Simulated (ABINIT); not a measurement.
Write the native input for ABINIT 10.8.3 (patched build) that does the following.

```
Task                : single point
Functional          : revPBE
Potentials or basis : JTH PAW PBE v2.0
Cutoff              : 844 eV
k mesh              : 9 × 9 × 7
Occupations         : fermi-dirac, width 0.05 eV
Spin                : collinear spin, ferromagnetic start
Starting moments    : [0.0, 4.0] μB
Fine-grid cutoff    : 1442.2 eV
```

The system is MnPt.

```
Pt Mn
1.0
     2.83000    0.00000    0.00000
     0.00000    2.83000    0.00000
     0.00000    0.00000    3.66000
Pt Mn
1 1
Cartesian
  1.4150 1.4150 1.8300
  0.0000 0.0000 0.0000
```

These files were run (other wordings do the same):

run.abi

```
pp_dirpath "./"
pseudos "Pt.GGA_PBE-JTH.xml, Mn.GGA_PBE-JTH.xml"

acell 5.3479249327 5.3479249327 6.9163976161
rprim
     1.0000000000     0.0000000000     0.0000000000
     0.0000000000     1.0000000000     0.0000000000
     0.0000000000     0.0000000000     1.0000000000
ntypat 2
znucl 78 25
natom 2
typat 1 2
xcart
     1.4150000000     1.4150000000     1.8300000000
     0.0000000000     0.0000000000     0.0000000000 Angstrom

ecut 31.0
pawecutdg 53.0
pawxcdev 0

kptopt 1
ngkpt 9 9 7
nshiftk 1
shiftk 0.0 0.0 0.0

ixc 14

nband 18
occopt 3
tsmear 0.00183747

nsppol 2
spinat
     0.0000000000     0.0000000000     0.0000000000
     0.0000000000     0.0000000000     4.0000000000

nstep 100
tolvrs 1.0e-9

iomode 3
prtwf 0
prteig 0
prtebands 0
enunit 1
prtden 1
prtvha 1
prtvclmb 1
prtpot 1
```

Potentials or basis: JTH PAW PBE v2.0.

The run is started by

```console
$ abinit run.abi > log 2>&1
```

Results of the run:

```yaml
Pressure: 8.3 GPa
Band_gap_on_the_k_mesh: none (metal or under the smearing width)
Net_moment: 4.21 μB per cell
Site_moments: Pt +0.35; Mn +3.68 μB
Valence_electrons_inside_the_program's_atomic_spheres: Pt 8.67; Mn 13.10
```

Caveat: the PAW data sets were made with another functional, which shifts forces and pressure a little.

Run time: 4.1 min on 1 thread of Arm Neoverse V1, on a shared host, peak memory 0.23 GiB.
